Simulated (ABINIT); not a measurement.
# SiC (Moissanite 3C) (F-43m) in ABINIT: notebook

The runs below take SiC (Moissanite 3C) through single point, relaxation of cell and atoms, with PBE.

Everything below comes from runs of ABINIT 10.8.3 (patched build). Logs are shortened: lines on timing, memory, paths and dates and some standing lists are left out, and cuts for length are marked. The log counts tension as positive stress, the text compression.

**The experiment to reproduce.**

From “Insight into the structural, elastic and electronic properties of a new orthorhombic 6O-SiC polytype”, 2020, pmc:7200658, for a bulk crystal of SiC: band gap 2.4 eV (indirect).

The results are compared with them further down.

## Step 1: The crystal as given

The structure is cubic, space group F-43m (No. 216). The conventional cell has a = 4.358 Å, b = 4.358 Å, c = 4.358 Å, α = 90.00°, β = 90.00°, γ = 90.00°. Around Si (site symmetry -43m) lie 4 C at 1.89 Å. C (site symmetry -43m) has 4 Si at 1.89 Å as nearest neighbours.

## Step 2: Single point, PBE

Contents of run.abi:

```
# Pseudopotentials
pp_dirpath "./"
pseudos "Si.GGA_PBE-JTH.xml, C.GGA_PBE-JTH.xml"

# Structure
acell 3*1.0
rprim
     0.0000000000     4.1177132256     4.1177132256
     4.1177132256     0.0000000000     4.1177132256
     4.1177132256     4.1177132256     0.0000000000
ntypat 2
znucl 14 6
natom 2
typat 1 2
xred
     0.0000000000     0.0000000000     0.0000000000
     0.7500000000     0.7500000000     0.7500000000

# Plane-wave basis
ecut 14.0
pawecutdg 28.0

# k points
kptopt 1
ngkpt 8 8 8
nshiftk 1
shiftk 0.0 0.0 0.0

# Exchange and correlation
ixc 11

# Bands and occupations
nband 8
occopt 3
tsmear 0.00183747

# SCF cycle
nstep 100
tolvrs 1.0e-9

# Output
iomode 3
prtwf 0
prteig 0
prtebands 0
prtden 1
prtvha 1
prtvclmb 1
prtpot 1
```

Potentials or basis: JTH PAW PBE v2.0.

Launch:

```bash
abinit run.abi > log 2>&1
```

run.abo:

```text
.Version 10.8.3 of ABINIT
 Symmetries : space group F-4 3 m (#216); Bravais cF (face-center cubic)
================================================================================
 Values of the parameters that define the memory need of the present run
     intxc =       0    ionmov =       0      iscf =      17    lmnmax =       8
     lnmax =       4     mgfft =      20  mpssoang =       2    mqgrid =    3001
     natom =       2  nloc_mem =       2    nspden =       1   nspinor =       1
    nsppol =       1      nsym =      24    n1xccc =       1    ntypat =       2
    occopt =       3   xclevel =       2
       mpw =         360          nfft =        8000          nkpt =          29
 PAW method is used; the additional fine FFT grid is defined by:
   mgfftf=        30    nfftf =     27000
================================================================================
================================================================================

--------------------------------------------------------------------------------
------------- Echo of variables that govern the present computation ------------
--------------------------------------------------------------------------------
 -outvars: echo values of preprocessed input variables --------
            acell      1.0000000000E+00  1.0000000000E+00  1.0000000000E+00 Bohr
              amu      2.80855000E+01  1.20110000E+01
             ecut      1.40000000E+01 Hartree
              ixc          11
         kptrlatt        8    0    0      0    8    0      0    0    8
          kptrlen      4.65866071E+01
            natom           2
            nband           8
            ngfft          20      20      20
          ngfftdg          30      30      30
             nkpt          29
            nstep         100
             nsym          24
           ntypat           2
           occopt           3
        pawecutdg      2.80000000E+01 Hartree
         pawxcdev           0
        prtebands           0
           prteig           0
           prtpot           1
         prtvclmb           1
           prtvha           1
            prtwf           0
            rprim      0.0000000000E+00  4.1177132256E+00  4.1177132256E+00
                       4.1177132256E+00  0.0000000000E+00  4.1177132256E+00
                       4.1177132256E+00  4.1177132256E+00  0.0000000000E+00
          spgroup         216
           tolvrs      1.00000000E-09
           tsmear      1.83747000E-03 Hartree
            typat      1  2
           useylm           1
           xangst      0.0000000000E+00  0.0000000000E+00  0.0000000000E+00
                       3.2684999978E+00  3.2684999978E+00  3.2684999978E+00
            xcart      0.0000000000E+00  0.0000000000E+00  0.0000000000E+00
                       6.1765698384E+00  6.1765698384E+00  6.1765698384E+00
             xred      0.0000000000E+00  0.0000000000E+00  0.0000000000E+00
                       7.5000000000E-01  7.5000000000E-01  7.5000000000E-01
            znucl       14.00000    6.00000

================================================================================

 chkinp: Checking input parameters for consistency.

================================================================================
== DATASET  1 ==================================================================

--- !DatasetInfo
iteration_state: {dtset: 1, }
dimensions: {natom: 2, nkpt: 29, mband: 8, nsppol: 1, nspinor: 1, nspden: 1, mpw: 360, }
cutoff_energies: {ecut:  14.0, pawecutdg:  28.0, }
electrons: {nelect:   8.00000000E+00, charge:   0.00000000E+00, occopt:   3.00000000E+00, tsmear:   1.83747000E-03, }
meta: {optdriver: 0, ionmov: 0, optcell: 0, iscf: 17, paral_kgb: 0, }
...

 Exchange-correlation functional for the present dataset will be:
  GGA: Perdew-Burke-Ernzerhof functional - ixc=11
  J.P.Perdew, K.Burke, M.Ernzerhof, PRL 77, 3865 (1996)

 Real(R)+Recip(G) space primitive vectors, cartesian coordinates (Bohr,Bohr^-1):
 R(1)=  0.0000000  4.1177132  4.1177132  G(1)= -0.1214266  0.1214266  0.1214266
 R(2)=  4.1177132  0.0000000  4.1177132  G(2)=  0.1214266 -0.1214266  0.1214266
 R(3)=  4.1177132  4.1177132  0.0000000  G(3)=  0.1214266  0.1214266 -0.1214266
 Unit cell volume ucvol=  1.3963629E+02 bohr^3
 Angles (23,13,12)=  6.00000000E+01  6.00000000E+01  6.00000000E+01 degrees

 Coarse grid specifications (used for wave-functions):

 getcut: wavevector=  0.0000  0.0000  0.0000  ngfft=  20  20  20
         ecut(hartree)=     14.000   => boxcut(ratio)=   2.03906

 Fine grid specifications (used for densities):

 getcut: wavevector=  0.0000  0.0000  0.0000  ngfft=  30  30  30
         ecut(hartree)=     28.000   => boxcut(ratio)=   2.16515

--- Pseudopotential description ------------------------------------------------
- pspini: atom type   1  psp file is ./Si.GGA_PBE-JTH.xml
 Pseudopotential format is: paw10
[... 55 lines left out ...]
etotal    :  -9.74776714E+00
entropy   :   0.00000000E+00
fermie    :   3.10158375E-01
cartesian_stress_tensor: # hartree/bohr^3
- [ -6.21909478E-05,   0.00000000E+00,   0.00000000E+00, ]
- [  0.00000000E+00,  -6.21909478E-05,   0.00000000E+00, ]
- [  0.00000000E+00,   0.00000000E+00,  -6.21909478E-05, ]
pressure_GPa:   1.8297E+00
xred      :
- [  0.0000E+00,   0.0000E+00,   0.0000E+00, Si]
- [  7.5000E-01,   7.5000E-01,   7.5000E-01,  C]
cartesian_forces: # hartree/bohr
- [ -2.61567047E-28,  -2.61567047E-28,   7.84701141E-28, ]
- [  2.61567047E-28,   2.61567047E-28,  -7.84701141E-28, ]
force_length_stats: {min:   8.67519753E-28, max:   8.67519753E-28, mean:   8.67519753E-28, }
...

 Integrated electronic density in atomic spheres:
 ------------------------------------------------
 Atom  Sphere_radius  Integrated_density
    1        1.90945          1.61655173
    2        1.50737          2.54434460

================================================================================

 ----iterations are completed or convergence reached----

 Mean square residual over all n,k,spin=   16.303E-09; max=  32.639E-07
 reduced coordinates (array xred) for    2 atoms
       0.000000000000      0.000000000000      0.000000000000
       0.750000000000      0.750000000000      0.750000000000
 rms dE/dt=  3.0464E-27; max dE/dt=  4.3082E-27; dE/dt below (all hartree)
    1      -0.000000000000     -0.000000000000      0.000000000000
    2       0.000000000000      0.000000000000      0.000000000000

 cartesian coordinates (angstrom) at end:
    1      0.00000000000000     0.00000000000000     0.00000000000000
    2      3.26849999781472     3.26849999781472     3.26849999781472

 cartesian forces (hartree/bohr) at end:
    1     -0.00000000000000    -0.00000000000000     0.00000000000000
    2      0.00000000000000     0.00000000000000    -0.00000000000000
 frms,max,avg= 5.0086276E-28 7.8470114E-28   0.000E+00  0.000E+00  0.000E+00 h/b

 cartesian forces (eV/Angstrom) at end:
    1     -0.00000000000000    -0.00000000000000     0.00000000000000
    2      0.00000000000000     0.00000000000000    -0.00000000000000
 frms,max,avg= 2.5755399E-26 4.0350955E-26   0.000E+00  0.000E+00  0.000E+00 e/A
 length scales=  1.000000000000  1.000000000000  1.000000000000 bohr
              =  0.529177210544  0.529177210544  0.529177210544 angstroms
 Fermi (or HOMO) energy (hartree) =   0.31016   Average Vxc (hartree)=  -0.42069
 Eigenvalues (hartree) for nkpt=  29  k points:
 kpt#   1, nband=  8, wtk=  0.00195, kpt=  0.0000  0.0000  0.0000 (reduced coord)
  -0.28225    0.28498    0.28498    0.28498    0.51202    0.55210    0.55210    0.55210
      occupation numbers for kpt#   1
   2.00000    2.00000    2.00000    2.00000    0.00000    0.00000    0.00000    0.00000
 prteigrs : prtvol=0 or 1, do not print more k-points.

--- !EnergyTerms
iteration_state     : {dtset: 1, }
comment             : Components of total free energy in Hartree
kinetic             :  5.07841519718875E+00
hartree             :  1.17226969854442E+00
xc                  : -4.62198928624793E+00
Ewald energy        : -1.04656108845111E+01
psp_core            :  5.21729747847926E-01
local_psp           : -4.02034397119053E+00
PAW spherical_terms :  2.58775701301904E+00
internal            : -9.74777248534942E+00
'-kT*entropy'       : -8.99922536655477E-10
total_energy        : -9.74777248624934E+00
total_energy_eV     : -2.65250402161277E+02
...

--- !EnergyTermsDC
iteration_state     : {dtset: 1, }
comment             : '"Double-counting" decomposition of free energy'
band_energy         :  5.39981303933606E-01
Ewald energy        : -1.04656108845111E+01
psp_core            :  5.21729747847926E-01
xc_dc               : -1.75442142151238E+00
PAW spherical_terms :  1.41055411701792E+00
internal            : -9.74776713722401E+00
'-kT*entropy'       : -8.99922536655477E-10
total_energy_dc     : -9.74776713812393E+00
total_energy_dc_eV  : -2.65250256631371E+02
...

--- !EnergyTermsWithPAWCore
iteration_state     : {dtset: 1, }
comment             : 'Components of total free energy, including PAW core contributions'
Total energy        : -3.28153851241603E+02
Total energy DC     : -3.28153845893478E+02
Total energy (eV)   : -8.92952119424145E+03
Total energy DC (eV): -8.92952104871155E+03
...

 Cartesian components of stress tensor (hartree/bohr^3)
  sigma(1 1)= -6.21909478E-05  sigma(3 2)=  0.00000000E+00
  sigma(2 2)= -6.21909478E-05  sigma(3 1)=  0.00000000E+00
  sigma(3 3)= -6.21909478E-05  sigma(2 1)=  0.00000000E+00

-Cartesian components of stress tensor (GPa)         [Pressure=  1.8297E+00 GPa]
- sigma(1 1)= -1.82972085E+00  sigma(3 2)=  0.00000000E+00
- sigma(2 2)= -1.82972085E+00  sigma(3 1)=  0.00000000E+00
- sigma(3 3)= -1.82972085E+00  sigma(2 1)=  0.00000000E+00

== END DATASET(S) ==============================================================
================================================================================

 -outvars: echo values of variables after computation  --------
            acell      1.0000000000E+00  1.0000000000E+00  1.0000000000E+00 Bohr
           etotal     -9.7477671381E+00
            fcart     -2.6156704711E-28 -2.6156704711E-28  7.8470114133E-28
                       2.6156704711E-28  2.6156704711E-28 -7.8470114133E-28
            rprim      0.0000000000E+00  4.1177132256E+00  4.1177132256E+00
                       4.1177132256E+00  0.0000000000E+00  4.1177132256E+00
                       4.1177132256E+00  4.1177132256E+00  0.0000000000E+00
           strten     -6.2190947792E-05 -6.2190947792E-05 -6.2190947792E-05
                       0.0000000000E+00  0.0000000000E+00  0.0000000000E+00
           xangst      0.0000000000E+00  0.0000000000E+00  0.0000000000E+00
                       3.2684999978E+00  3.2684999978E+00  3.2684999978E+00
             xred      0.0000000000E+00  0.0000000000E+00  0.0000000000E+00
                       7.5000000000E-01  7.5000000000E-01  7.5000000000E-01
 Calculation completed.
```

Wall time 5.2 s (1 thread of Intel Xeon at 2.70GHz, shared host); peak memory 0.09 GiB.

Results:

```yaml
Free_energy: -265.2503 eV
Band_gap_on_the_k_mesh: 1.36 eV, indirect (least direct gap 4.57 eV)
Valence_electrons_inside_the_program's_atomic_spheres: Si 1.62; C 2.54
```

Levels at points of the mesh, in eV from the valence-band top:
| k point | band 2 | band 3 | band 4 | band 5 | band 6 | band 7 |
| --- | --- | --- | --- | --- | --- | --- |
| (0.00, 0.00, 0.00) | 0.00 | 0.00 | 0.00 | 6.18 | 7.27 | 7.27 |
| (0.50, 0.00, 0.00) | -8.56 | -1.07 | -1.07 | 5.42 | 7.24 | 7.24 |
| (0.50, 0.50, 0.00) | -7.83 | -3.21 | -3.21 | 1.36 | 4.32 | 14.10 |

Caveat: the cutoff is too short for stress, so the log's stress isn't used.

## Step 3: Relaxation of cell and atoms, PBE

Contents of run.abi:

```
# Pseudopotentials
pp_dirpath "./"
pseudos "Si.GGA_PBE-JTH.xml, C.GGA_PBE-JTH.xml"

# Structure
acell 3.0815713524 3.0815713524 3.0815713524 Angstrom
rprim
     0.0000000000     0.7071067812     0.7071067812
     0.7071067812     0.0000000000     0.7071067812
     0.7071067812     0.7071067812     0.0000000000
ntypat 2
znucl 14 6
natom 2
typat 1 2
chkprim 0
chksymtnons 0
tolsym 1.0e-6
xred
            0.0            0.0            0.0
            3/4            3/4            3/4

# Plane-wave basis
ecut 19.0
pawecutdg 38.0
ecutsm 0.5

# k points
kptopt 1
ngkpt 8 8 8
nshiftk 1
shiftk 0.0 0.0 0.0

# Exchange and correlation
ixc 11

# Bands and occupations
nband 8
occopt 3
tsmear 0.05 eV

# SCF cycle
nstep 80
tolvrs 1.0e-10

# Output
iomode 3
prteig 0
prtebands 0
prtwf 0
prtden 0

# Relaxation
ionmov 2
optcell 2
ntime 50
tolmxf 2.0e-5
dilatmx 1.08
```

Potentials or basis: JTH PAW PBE v2.0.

Launch:

```bash
abinit run.abi > log 2>&1
```

It took 31 s on 1 thread of Intel Xeon at 2.70GHz, shared host; peak memory 0.09 GiB.

The run converged. Its results:

```yaml
Free_energy: -265.2783 eV
Relaxed_volume: 10.48 Å³/atom
Relaxed_cell: a = 3.095 Å, b = 3.095 Å, c = 3.095 Å, α = 60.00°, β = 60.00°, γ = 60.00°
Space_group_after_relaxing_to_0.05_Å: F-43m (No. 216)
Energy_gained_by_relaxing: 1.3 meV/atom
Ionic_steps: 3
Pressure_after_relaxing: 0.0 GPa
Band_gap_on_the_k_mesh: 1.37 eV, indirect (least direct gap 4.56 eV)
```

The path:
| step | energy change (eV) | largest force (eV/Å) | pressure (GPa) | volume (Å³) |
| --- | --- | --- | --- | --- |
| 1 | 0.0000 | 0.0000 | 2.72 | 20.69 |
| 2 | -0.0024 | 0.0000 | 0.92 | 20.86 |
| 3 | -0.0026 | 0.0000 | 0.00 | 20.95 |

Final structure:
```yaml
crystal:
  lattice:
    - [0.00000, 2.18818, 2.18818]
    - [2.18818, 0.00000, 2.18818]
    - [2.18818, 2.18818, 0.00000]
  atoms:
    - { symbol: Si, position: [0.00000, 0.00000, 0.00000] }
    - { symbol: C, position: [0.75000, 0.75000, 0.75000] }
```

## Step 4: Single point, PBE (cell relaxed)

Contents of run.abi:

```
pp_dirpath "./"
pseudos "Si.GGA_PBE-JTH.xml, C.GGA_PBE-JTH.xml"

acell 3*1.0 Angstrom
rprim
     0.0000000000     2.1881756700     2.1881756700
     2.1881756700     0.0000000000     2.1881756700
     2.1881756700     2.1881756700     0.0000000000
ntypat 2
znucl 14 6
natom 2
typat 1 2
xcart
     0.0000000000     0.0000000000     0.0000000000
     6.2025790933     6.2025790933     6.2025790933
chkprim 0
chksymtnons 0
tolsym 1.0e-6

ecut 19.0
pawecutdg 38.0

kptopt 1
ngkpt 8 8 8
nshiftk 1
shiftk 0.0 0.0 0.0

ixc 11

nband 8
occopt 3
tsmear 0.05 eV

nstep 100
tolvrs 1.0e-9

iomode 3
prtwf 0
prteig 0
prtebands 0
enunit 2
prtden 1
prtvha 1
prtvclmb 1
prtpot 1
```

Launch:

```bash
abinit run.abi > log 2>&1
```

Wall time 13 s (1 thread of Intel Xeon at 2.70GHz, shared host); peak memory 0.09 GiB.

Results (log left out):

```yaml
Free_energy: -265.2783 eV
Pressure: 0.0 GPa
Band_gap_on_the_k_mesh: 1.37 eV, indirect (least direct gap 4.56 eV)
Valence_electrons_inside_the_program's_atomic_spheres: Si 1.67; C 2.57
```

Levels at points of the mesh, in eV from the valence-band top:
```tsv
k point	band 2	band 3	band 4	band 5	band 6	band 7
(0.00, 0.00, 0.00)	0.00	0.00	0.00	6.04	7.18	7.18
(0.50, 0.00, 0.00)	-8.49	-1.07	-1.07	5.31	7.19	7.19
(0.50, 0.50, 0.00)	-7.79	-3.19	-3.19	1.37	4.28	13.95
```

A k mesh can miss the band edges.

## Step 5: Single point, PBE

Contents of run.abi:

```
pp_dirpath "./"
pseudos "Si.upf, C.upf"

acell 5.8233258895 5.8233258895 5.8233258895
rprim
     0.0000000000     0.7071067812     0.7071067812
     0.7071067812     0.0000000000     0.7071067812
     0.7071067812     0.7071067812     0.0000000000
ntypat 2
znucl 14 6
natom 2
typat 1 2
xred
     0.0000000000     0.0000000000     0.0000000000
     0.7500000000     0.7500000000     0.7500000000

ecut 37.0

kptopt 1
ngkpt 8 8 8
nshiftk 1
shiftk 0.0 0.0 0.0

ixc 11

nband 8
occopt 3
tsmear 0.00183747

nstep 100
tolvrs 1.0e-10

iomode 3
prtwf 0
prtden 0
prteig 0
prtebands 0
enunit 2
```

Potentials or basis: PseudoDojo NC SR PBE v0.4.1 standard.

Launch:

```bash
abinit run.abi > log 2>&1
```

Run time: 11 s. Hardware: 1 thread of Intel Xeon at 2.70GHz, shared host; peak memory 0.07 GiB.

It converged, with:

| Item | Value |
| --- | --- |
| Free energy | -279.4552 eV |
| Pressure | 3.0 GPa |
| Band gap on the k mesh | 1.36 eV, indirect (least direct gap 4.55 eV) |
| Valence electrons inside the program's atomic spheres | Si 1.93; C 4.23 |

Levels at points of the mesh, in eV from the valence-band top:
| k point | band 1 | band 2 | band 3 | band 4 | band 5 | band 6 | band 7 | band 8 |
| --- | --- | --- | --- | --- | --- | --- | --- | --- |
| (0.00, 0.00, 0.00) | -15.41 | 0.00 | 0.00 | 0.00 | 6.22 | 7.31 | 7.31 | 7.31 |
| (0.50, 0.00, 0.00) | -11.84 | -8.54 | -1.05 | -1.05 | 5.43 | 7.23 | 7.23 | 10.05 |
| (0.50, 0.50, 0.00) | -10.39 | -7.80 | -3.19 | -3.19 | 1.36 | 4.33 | 14.00 | 14.00 |

## Step 6: Relaxation of cell and atoms, PBE

Contents of run.abi:

```
# Pseudopotentials
pp_dirpath "./"
pseudos "Si.upf, C.upf"

# Structure
acell 5.8233258895 5.8233258895 5.8233258895
rprim
     0.0000000000     0.7071067812     0.7071067812
     0.7071067812     0.0000000000     0.7071067812
     0.7071067812     0.7071067812     0.0000000000
ntypat 2
znucl 14 6
natom 2
typat 1 2
chkprim 0
chksymtnons 0
tolsym 1.0e-6
xred
            0.0            0.0            0.0
            3/4            3/4            3/4

# Plane-wave basis
ecut 1115.666836 eV
ecutsm 0.5

# k points
kptopt 1
ngkpt 8 8 8
nshiftk 1
shiftk 0.0 0.0 0.0

# Exchange and correlation
ixc 11

# Bands and occupations
nband 8
occopt 3
tsmear 0.05 eV

# SCF cycle
nstep 80
tolvrs 1.0e-12

# Output
iomode 3
prteig 0
prtebands 0
prtwf 0
prtden 0

# Relaxation
ionmov 2
optcell 2
ntime 50
tolmxf 2.0e-5
dilatmx 1.08
```

Potentials or basis: unnamed-code NC PBE.

Launch:

```bash
abinit run.abi > log 2>&1
```

It took 71 s on 1 thread of Intel Xeon at 2.70GHz, shared host; peak memory 0.08 GiB.

Results (log left out):

```
Free energy                            : -279.5587 eV
Relaxed volume                         : 10.51 Å³/atom
Relaxed cell                           : a = 3.098 Å, b = 3.098 Å, c = 3.098 Å, α = 60.00°, β = 60.00°, γ = 60.00°
Space group after relaxing (to 0.05 Å) : F-43m (No. 216)
Energy gained by relaxing              : 1.7 meV/atom
Ionic steps                            : 4
Pressure after relaxing                : 0.0 GPa
Band gap on the k mesh                 : 1.36 eV, indirect (least direct gap 4.52 eV)
```

Step by step:
| step | energy change (eV) | largest force (eV/Å) | pressure (GPa) | volume (Å³) |
| --- | --- | --- | --- | --- |
| 1 | 0.0000 | 0.0000 | 3.44 | 20.69 |
| 2 | -0.0031 | 0.0000 | 1.12 | 20.91 |
| 3 | -0.0035 | 0.0000 | 0.02 | 21.02 |
| 4 | -0.0035 | 0.0000 | 0.00 | 21.02 |

Final structure:
```
CELL_PARAMETERS angstrom
0.00000 2.19048 2.19048
2.19048 0.00000 2.19048
2.19048 2.19048 0.00000
ATOMIC_POSITIONS crystal
Si 0.00000 0.00000 0.00000
C 0.75000 0.75000 0.75000
```

A k mesh can miss the band edges. PBE usually gives volumes a little too large and moduli too small.

## Step 7: Summary

```csv
task,potentials or basis,cell,cutoff (eV),fine-grid cutoff,cell freedom (optcell),optimiser (ionmov),cutoff smearing ecutsm (Ha),force stop (Ha/bohr),gap on the mesh (eV),pressure (GPa),relaxed volume (Å³/atom)
single point,JTH PAW PBE v2.0,as given,381,761.919 eV,-,-,-,-,1.36,-,-
relaxation of cell and atoms,JTH PAW PBE v2.0,relaxed,517,1034.03 eV,2,2,0.5,2e-05,1.37,0.0,10.48
single point,JTH PAW PBE v2.0,cell relaxed,517,1034.03 eV,-,-,-,-,1.37,0.0,-
single point,PseudoDojo NC SR PBE v0.4.1 standard,as given,1007,-,-,-,-,-,1.36,3.0,-
relaxation of cell and atoms,unnamed-code NC PBE,relaxed,1116,-,2,2,0.5,2e-05,1.36,0.0,10.51
```

Alike in all rows: level PBE; no spin polarisation; k mesh 8 × 8 × 8; smearing fermi-dirac 0.05 eV.

Absolute energies hang on the potentials; compare differences alone.

## Step 8: How close it comes

Step 5. Measured gap of SiC: 2.4 eV (indirect; quoted in “Insight into the structural, elastic and electronic properties of a new orthorhombic 6O-SiC polytype”, 2020, pmc:7200658). This calculation gives 1.36 eV (-1.04 eV). The value is that of PBE on a finite k mesh, which can miss the band edges, without temperature or zero-point motion. Semilocal functionals fall short of measured gaps as a rule.
